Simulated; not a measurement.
Zone-centre phonons of NbRu at 3 GPa: input and output

Theory: DFT PBEsol, scalar-relativistic, plane waves, PAW.

Launched with:
```bash
dft run input.yaml --threads 1 --pin off --max-ram 3072MiB --backend cpu --events-out ev --progress --plain --runs-dir out
```

Input (bare energies are in eV):
```yaml
crystal:
  lattice:
    - [3.0173975084, 0.0, 0.0]
    - [0.0, 3.0173975084, 0.0]
    - [0.0, 0.0, 3.3652675642]
  atoms:
    - { symbol: Nb, position: [0.0, 0.0, 0.0] }
    - { symbol: Ru, position: [0.5, 0.5, 0.5] }
basis:
  ecutwfc: 420
kpoints:
  mp_grid: { grid: [14, 14, 12] }
hamiltonian:
  xc: pbesol
scf:
  occupations: { method: fermi_dirac, width: 0.15 }
output:
  eigenvalues: true
phonons:
  method: dfpt
  eigenvectors: true
```

The end of the output:
```
--- Phonons (Γ-DFPT): 4 representative perturbations + reference, on 448 of 2352 k-points (Σ response iterations 12) ---
  k mesh reduced under 8 symmetry operations, with k and −k counted as one. Each operation leaves every solved displacement unchanged or reverses it
  ASR residual: 1.983e-3 → 0.000e0 eV/Å²; symmetrization residual: 1.151e-5 eV/Å²
  ASR residual per site (eV/Å²): 1.89e-3 1.98e-3
  Γ frequencies (cm⁻¹): 0.00 0.00 0.00 151.82 162.96 162.96
  non-analytic LO–TO correction: not included (Born effective charges unavailable; polar crystals: no LO–TO splitting at Γ)
```

Time: 88 s on 1 thread of Arm Neoverse V2, with other jobs on the host, peak memory 1 GiB.

In a metal, frequencies and elastic constants depend on the k mesh and the smearing, soft modes and shear constants most.